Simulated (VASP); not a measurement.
# HfS (P-6m2) in VASP: a series of runs

Runs on HfS. Level: PBEsol. Tasks: single point.

All numbers are computed with VASP 6.6.1; they aren't measurements. Logs are shortened: lines on timing, memory, paths and dates and some standing lists are left out, and cuts for length are marked.

## 1. The crystal as given

The structure is hexagonal, space group P-6m2 (No. 187). Conventional cell: a = 3.481 Å, b = 3.481 Å, c = 3.244 Å, α = 90.00°, β = 90.00°, γ = 120.00°. Hf (site symmetry -6m2) has 6 S at 2.58 Å as nearest neighbours. Around S (site symmetry -6m2) lie 6 Hf at 2.58 Å.

The cell comes from a database or a generator and needn't be the stable form of this composition.

## 2. Single point, PBEsol

INCAR reads:

```
SYSTEM = HfS
PREC = Accurate
ENCUT = 520
EDIFF = 1E-6
ISMEAR = 0
SIGMA = 0.15
LREAL = .FALSE.
LASPH = .TRUE.
NELM = 100
ALGO = Fast
ISIF = 2
LWAVE = .FALSE.
LCHARG = .FALSE.
GGA = PS
NBANDS = 15
```

KPOINTS reads:

```
Automatic mesh
0
G
  18 18 16
  0 0 0
```

POSCAR reads:

```
HfS
1.0
    3.4806034218      0.0000000000      0.0000000000
   -1.7403017109      3.0142909838      0.0000000000
    0.0000000000      0.0000000000      3.2438138277
Hf S
1 1
Direct
    0.0000000000      0.0000000000      0.0000000000
    0.6666666667      0.3333333333      0.5000000000
```

Potentials or basis: VASP PAW PBE potentials, release 64 (Hf_pv, S).

On the command line:

```
cat potpaw_PBE.64/Hf_pv/POTCAR potpaw_PBE.64/S/POTCAR > POTCAR
mpirun -np 1 vasp_std > vasp.out
```

OUTCAR:

```text
SYSTEM = HfS
   PREC = Accurate
   ENCUT = 520
   EDIFF = 1E-6
   ISMEAR = 0
   LREAL = .FALSE.
   LASPH = .TRUE.
   NELM = 100
   ISIF = 2
   GGA = PS

 ion  position               nearest neighbor table
   1  0.000  0.000  0.000-   2 2.58   2 2.58   2 2.58   2 2.58   2 2.58   2 2.58
   2  0.667  0.333  0.500-   1 2.58   1 2.58   1 2.58   1 2.58   1 2.58   1 2.58

  LATTYP: Found a hexagonal cell.
 ALAT       =     3.4806034218
 C/A-ratio  =     0.9319688096

  Lattice vectors:

 A1 = (   3.4806034218,   0.0000000000,   0.0000000000)
 A2 = (  -1.7403017109,   3.0142909838,   0.0000000000)
 A3 = (   0.0000000000,   0.0000000000,   3.2438138277)

Analysis of symmetry for initial positions (statically):
=====================================================================
 Subroutine PRICEL returns:
 Original cell was already a primitive cell.

 Routine SETGRP: Setting up the symmetry group for a
 hexagonal supercell.

 Subroutine GETGRP returns: Found 12 space group operations
 (whereof 12 operations were pure point group operations)
 out of a pool of 24 trial point group operations.

The static configuration has the point symmetry D_3h.

Analysis of symmetry for dynamics (positions and initial velocities):
=====================================================================
 Subroutine PRICEL returns:
 Original cell was already a primitive cell.

 Routine SETGRP: Setting up the symmetry group for a
 hexagonal supercell.

 Subroutine GETGRP returns: Found 12 space group operations
 (whereof 12 operations were pure point group operations)
 out of a pool of 24 trial point group operations.

The dynamic configuration has the point symmetry D_3h.

 Subroutine INISYM returns: Found 12 space group operations
 (whereof 12 operations are pure point group operations),
 and found     1 'primitive' translations

----------------------------------------------------------------------------------------

                                     Primitive cell

  volume of cell :      34.0326

  direct lattice vectors                    reciprocal lattice vectors
     3.480603422  0.000000000  0.000000000     0.287306504  0.165876487  0.000000000
    -1.740301711  3.014290984  0.000000000     0.000000000  0.331752975  0.000000000
     0.000000000  0.000000000  3.243813828     0.000000000  0.000000000  0.308279098

  length of vectors
     3.480603422  3.480603422  3.243813828     0.331752975  0.331752975  0.308279098

  position of ions in fractional coordinates (direct lattice)
[... 85 lines left out ...]
   ISIF   =      2    stress and relaxation
   ISYM   =      2    0-nonsym 1-usesym 2-fastsym
   POTIM  = 0.5000    time-step for ionic-motion
   TEBEG  =    0.0;   TEEND  =   0.0 temperature during run
   PSTRESS=    0.0 pullay stress
   NELECT =      16.0000    total number of electrons
   NUPDOWN=      -1.0000    fix difference up-down
   EMIN   =  10.00;   EMAX   =-10.00  energy-range for DOS
   EFERMI =   0.00;   METHOD = LEGACY
   ISMEAR =     0;   SIGMA  =   0.15  broadening in eV -4-tet -1-fermi 0-gaus
   EFERMI_NEDOS =   21; number of points for ismear=-14 and -15
   IALGO  =     68    algorithm
   IMIX   =      4    mixing-type and parameters
     AMIX     =   0.40;   BMIX     =  1.00
     AMIX_MAG =   1.60;   BMIX_MAG =  1.00
  volume/ion in A,a.u.               =      17.02       114.83
  Fermi-wavevector in a.u.,A,eV,Ry     =   1.272964  2.405554 22.047405  1.620439
  Thomas-Fermi vector in A             =   2.405814
   LORBIT       =      0    0 simple, 1 ext, 2 COOP (PROOUT), +10 PAW based schemes
   GGA     = PS    functional components
   LHFCALC =     F    Hartree Fock is set to
   AEXX    =    0.0000 exact exchange contribution
   IVDW    =     0    specifies the selected vdW correction
   LEPSILON=     F    determine dielectric tensor
   LRPA    =     F    only Hartree local field effects (RPA)
 non-spin polarized calculation
 RMM-DIIS sequential band-by-band and
 Gauss-broadening in eV      SIGMA  =   0.15
  energy-cutoff  :      520.00
  volume of cell :       34.03
 maximum number of plane-waves:       948
 NGX is ok and might be reduce to    28
   NGX = 13   NGY = 13   NGZ = 13

 number of electron      15.9999998 magnetization

 Free energy of the ion-electron system (eV)
  ---------------------------------------------------
  ext. energy  EPLUGINS =         0.00000000
  ---------------------------------------------------
  free energy    TOTEN  =       -18.12152285 eV

  energy without entropy =      -18.11893967  energy(sigma->0) =      -18.12023126

 E-fermi :   7.7736     XC(G=0): -11.7524

 val. band max:        7.7706787652   @ k =   0.3333   0.2778   0.0000
 cond. band min:       7.7781971319   @ k =   0.3333   0.3333   0.5000
 fundamental gap:      0.0075183667
 Fermi energy:         7.7736464648

 k-point     1 :       0.0000    0.0000    0.0000
  band No.  band energies     occupation
      1     -23.2706      2.00000
      2     -23.1930      2.00000
      3     -23.1930      2.00000
      4      -8.4441      2.00000
      5       3.3150      2.00000
      6       3.3150      2.00000
      7       4.7332      2.00000
      8       4.9729      2.00000
      9       9.0353      0.00000
     10      10.6079      0.00000
     11      10.6079      0.00000
     12      11.0511      0.00000
     13      11.0511      0.00000
     14      15.4253      0.00000
[... 401 lines left out ...]
      2     -23.2840      2.00000
      3     -23.2302      2.00000
      4      -6.8720      2.00000
      5      -0.1016      2.00000
      6       3.1521      2.00000
      7       3.5005      2.00000
      8       6.0033      2.00000
      9       9.3081      0.00000
     10      10.0500      0.00000
     11      11.2983      0.00000
     12      12.6558      0.00000
     13      13.1298      0.00000
     14      15.4332      0.00000
     15      18.6916      0.00000

 [... further k-points ...]
[... 5 lines left out ...]
  --------------------------------------------------------------------------------------
  -------------------------------------------------------------------------------------
  Total       -1.4722189     -1.4722189      1.4874884      0.0000000      0.0000000      0.0000000
  in kB      -69.3086349    -69.3086349     70.0274851      0.0000000      0.0000000      0.0000000
  external PRESSURE =     -22.8632616 kB  Pullay stress =       0.0000000 kB

 VOLUME and BASIS-vectors are now :
 -----------------------------------------------------------------------------
  energy-cutoff  :      520.00
  volume of cell :       34.03
      direct lattice vectors                 reciprocal lattice vectors
     3.480603422  0.000000000  0.000000000     0.287306504  0.165876487  0.000000000
    -1.740301711  3.014290984  0.000000000     0.000000000  0.331752975  0.000000000
     0.000000000  0.000000000  3.243813828     0.000000000  0.000000000  0.308279098

 POSITION                                       TOTAL-FORCE (eV/Angst)
 -----------------------------------------------------------------------------------
      0.00000      0.00000      0.00000         0.000000      0.000000      0.000000
      1.74030      1.00476      1.62191         0.000000      0.000000      0.000000
 -----------------------------------------------------------------------------------
    total drift:                               -0.000000      0.000000      0.000000

  FREE ENERGIE OF THE ION-ELECTRON SYSTEM (eV)
  ---------------------------------------------------
  free  energy   TOTEN  =       -18.1215228531 eV

  energy  without entropy=      -18.1189396683  energy(sigma->0) =      -18.12023126
```

OSZICAR:

```text
N       E                     dE             d eps       ncg     rms          rms(c)
DAV:   1     0.470225155647E+02    0.47023E+02   -0.79963E+03  9990   0.993E+02
DAV:   2    -0.163216897803E+02   -0.63344E+02   -0.59239E+02 13417   0.214E+02
DAV:   3    -0.186526163648E+02   -0.23309E+01   -0.23212E+01 12692   0.321E+01
DAV:   4    -0.186702001153E+02   -0.17584E-01   -0.17581E-01 12566   0.345E+00
DAV:   5    -0.186704218713E+02   -0.22176E-03   -0.22175E-03 12902   0.367E-01    0.475E+01
RMM:   6    -0.181772633312E+02    0.49316E+00   -0.56193E-01 10034   0.370E+00    0.302E+01
RMM:   7    -0.181565644705E+02    0.20699E-01   -0.54074E-01 11352   0.391E+00    0.303E+00
RMM:   8    -0.181220153772E+02    0.34549E-01   -0.77496E-02 10200   0.176E+00    0.741E-01
RMM:   9    -0.181215504320E+02    0.46495E-03   -0.38264E-03 12462   0.490E-01    0.354E-01
RMM:  10    -0.181215321983E+02    0.18234E-04   -0.80195E-04 12356   0.200E-01    0.123E-01
RMM:  11    -0.181215310622E+02    0.11362E-05   -0.17725E-04 12738   0.904E-02    0.630E-02
RMM:  12    -0.181215222565E+02    0.88057E-05   -0.43714E-05 12443   0.416E-02    0.169E-02
RMM:  13    -0.181215228531E+02   -0.59667E-06   -0.77364E-06 12733   0.190E-02
   1 F= -.18121523E+02 E0= -.18120231E+02  d E =-.258318E-02
```

Wall time 56 s (1 thread of Intel Xeon 6975P-C (Granite Rapids), shared host); peak memory 0.28 GiB.

What came out:

```
Free energy            : -18.1215 eV
Pressure               : -2.3 GPa
Band gap on the k mesh : none (metal or under the smearing width)
```

Levels at points of the mesh, in eV from the Fermi level:
```csv
k point,band 6,band 7,band 8,band 9,band 10,band 11
"(0.00, 0.00, 0.00)",-4.46,-3.04,-2.80,1.26,2.83,2.83
"(0.50, 0.00, 0.00)",-4.30,-3.96,-2.50,1.95,3.40,3.84
"(0.00, 0.00, 0.50)",-3.94,-3.94,-0.01,-0.01,1.77,1.77
"(0.50, 0.00, 0.50)",-6.28,-5.40,-0.82,2.74,3.72,4.70
```

Caveat: the PAW data sets were made with another functional, which shifts forces and pressure a little. Spin-orbit coupling is left out, which matters for the levels of Hf.

## 3. Single point, PBEsol

INCAR reads:

```
PREC     = Accurate       # precision mode
ENCUT    = 520            # plane-wave cutoff, eV
EDIFF    = 1E-7           # SCF threshold, eV
ISMEAR   = 0              # smearing method
SIGMA    = 0.15           # smearing width, eV
LREAL    = F              # projectors in reciprocal space
LASPH    = T              # aspherical terms in the spheres
NELM     = 100            # most SCF steps
ALGO     = Fast           # electronic algorithm
ISIF     = 2              # what is computed and relaxed
LWAVE    = F              # write WAVECAR
LCHARG   = T              # write CHGCAR
GGA      = PS             # functional
LELF     = T              # ELF
LVHAR    = T            
NBANDS   = 15             # bands
```

KPOINTS reads:

```
Automatic mesh
0
Gamma
  18 18 16
```

POSCAR reads:

```
HfS
1.0
    3.1855913976      0.0000000000      0.0000000000
   -1.5927956988      2.7588030764      0.0000000000
    0.0000000000      0.0000000000      3.8724415079
Hf S
1 1
Direct
    0.0000000000      0.0000000000      0.0000000000
    0.6666666667      0.3333333333      0.5000000000
```

Potentials or basis: VASP PAW PBE potentials, release 64 (Hf_pv, S).

On the command line:

```
cat potpaw_PBE.64/Hf_pv/POTCAR potpaw_PBE.64/S/POTCAR > POTCAR
mpirun -np 1 vasp_std > vasp.out
```

It took 54 s on 1 thread of Intel Xeon 6975P-C (Granite Rapids), shared host; peak memory 0.28 GiB.

It converged, with:

```
Free energy            : -17.8084 eV
Pressure               : -4.6 GPa
Band gap on the k mesh : none (metal or under the smearing width)
```

Stress tensor (GPa, compression positive):
```
  6.01   0.00   0.00
  0.00   6.01   0.00
  0.00   0.00 -25.71
```

Levels at points of the mesh, in eV from the Fermi level:
```csv
k point,band 4,band 5,band 6,band 7,band 8,band 9,band 10,band 11,band 12,band 13
"(0.00, 0.00, 0.00)",-15.74,-4.41,-3.67,-2.10,-2.10,2.83,2.83,3.15,3.15,3.16
"(0.50, 0.00, 0.00)",-13.54,-7.58,-5.41,-2.33,-2.31,1.78,2.90,3.34,5.06,5.64
"(0.00, 0.00, 0.50)",-14.59,-8.51,-1.68,-1.68,0.15,0.67,0.67,3.34,3.34,6.27
"(0.50, 0.00, 0.50)",-13.67,-6.49,-5.99,-3.59,-1.25,2.12,2.80,5.52,5.75,6.06
```

Caveat: the PAW data sets were made with another functional, which shifts forces and pressure a little.

## 4. Single point, PBEsol

INCAR reads:

```
SYSTEM = HfS
  PREC = Accurate
  ENCUT = 520
  EDIFF = 1E-6
  ISMEAR = 0
  SIGMA = 0.15
  LREAL = .False.
  LASPH = .True.
  NELM = 100
  ALGO = Fast
  ISIF = 2
  LWAVE = .False.
  LCHARG = .False.
  GGA = PS
  NBANDS = 15
```

KPOINTS reads:

```
Automatic mesh
0
Gamma
  18 18 16
  0 0 0
```

POSCAR reads:

```
HfS
1.0
    3.5736403520      0.0000000000      0.0000000000
   -1.7868201760      3.0948633288      0.0000000000
    0.0000000000      0.0000000000      3.0771121120
Hf S
1 1
Direct
    0.0000000000      0.0000000000      0.0000000000
    0.6666666667      0.3333333333      0.5000000000
```

On the command line:

```
cat potpaw_PBE.64/Hf_pv/POTCAR potpaw_PBE.64/S/POTCAR > POTCAR
mpirun -np 1 vasp_std > vasp.out
```

It took 56 s on 1 thread of Intel Xeon 6975P-C (Granite Rapids), shared host; peak memory 0.28 GiB.

It converged, with:

- Free energy: -17.8772 eV
- Pressure: 0.5 GPa
- Band gap on the k mesh: none (metal or under the smearing width)

Stress tensor (GPa, compression positive):
```
-9.65  0.00  0.00
 0.00 -9.65  0.00
 0.00  0.00 20.67
```

Levels at points of the mesh, in eV from the Fermi level:
| k point | band 5 | band 6 | band 7 | band 8 | band 9 | band 10 | band 11 | band 12 |
| --- | --- | --- | --- | --- | --- | --- | --- | --- |
| (0.00, 0.00, 0.00) | -4.87 | -4.87 | -2.69 | -2.22 | 1.09 | 3.21 | 3.21 | 3.48 |
| (0.50, 0.00, 0.00) | -7.99 | -4.19 | -3.44 | -2.52 | 2.47 | 2.71 | 3.43 | 4.81 |
| (0.00, 0.00, 0.50) | -8.69 | -4.22 | -4.22 | -0.03 | -0.03 | 1.51 | 1.51 | 4.14 |
| (0.50, 0.00, 0.50) | -7.14 | -5.96 | -5.56 | -0.60 | 2.75 | 3.40 | 4.22 | 5.91 |

Caveat: the PAW data sets were made with another functional, which shifts forces and pressure a little. Spin-orbit coupling is left out, which matters for the levels of Hf.
